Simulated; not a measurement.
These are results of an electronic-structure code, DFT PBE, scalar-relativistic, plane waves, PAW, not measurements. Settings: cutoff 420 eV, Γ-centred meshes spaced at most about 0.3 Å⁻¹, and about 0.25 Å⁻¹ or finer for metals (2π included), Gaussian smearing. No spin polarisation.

Temperature and zero-point effects are left out.

Two relaxed structures of Rb₃Sb:

A.

```
Rb Sb
1.0
     7.16670    0.00000    0.00000
     0.00000    7.16670    0.00000
     0.00000    0.00000    7.16670
Rb Sb
6 2
Direct
  0.00000 0.50000 0.25000
  0.00000 0.50000 0.75000
  0.25000 0.00000 0.50000
  0.75000 0.00000 0.50000
  0.50000 0.75000 0.00000
  0.50000 0.25000 0.00000
  0.00000 0.00000 0.00000
  0.50000 0.50000 0.50000
```

B.

```
Rb Sb
1.0
     5.75241    0.00000    0.00000
     0.00000    5.75241    0.00000
     0.00000    0.00000    5.75241
Rb Sb
3 1
Direct
  0.50000 0.50000 0.00000
  0.50000 0.00000 0.50000
  0.00000 0.50000 0.50000
  0.00000 0.00000 0.00000
```

Question: Which form is favoured at zero pressure, and by what margin per atom?

Answer: A is lower, by 118 meV/atom. A has the A15 type, space group Pm-3n (No. 223), 46.0 Å³/atom and a gap of 0.25 eV on its mesh; B has the Cu3Au (L1_2) type, space group Pm-3m (No. 221), 47.6 Å³/atom and no gap. The denser one is the lower, and pressure would at first widen the difference. In A, around Rb lie 2 Rb at 3.58 Å, 4 Sb at 4.01 Å and 8 Rb at 4.39 Å; Sb is surrounded by 12 Rb at 4.01 Å. In B, Rb is surrounded by 4 Sb at 4.07 Å and 8 Rb at 4.07 Å; Sb has 12 Rb at 4.07 Å. Both come from invented guesses. Shaken at random and relaxed again, B came back. The lowest form computed isn't among them: it has the Na3As type, space group P6_3/mmc (No. 194), 50.8 Å³/atom, is reached from a Materials Project cell and lies 50 meV/atom below the best shown.

These runs have no spin–orbit coupling, which can matter for Sb. Kohn–Sham gaps at this level usually fall short of measured ones. The missing spin–orbit coupling can work the other way here. Cells without such a test can be saddle points. Some structure types and database cells were kept out of the candidates from the start, so a known form may be missing.
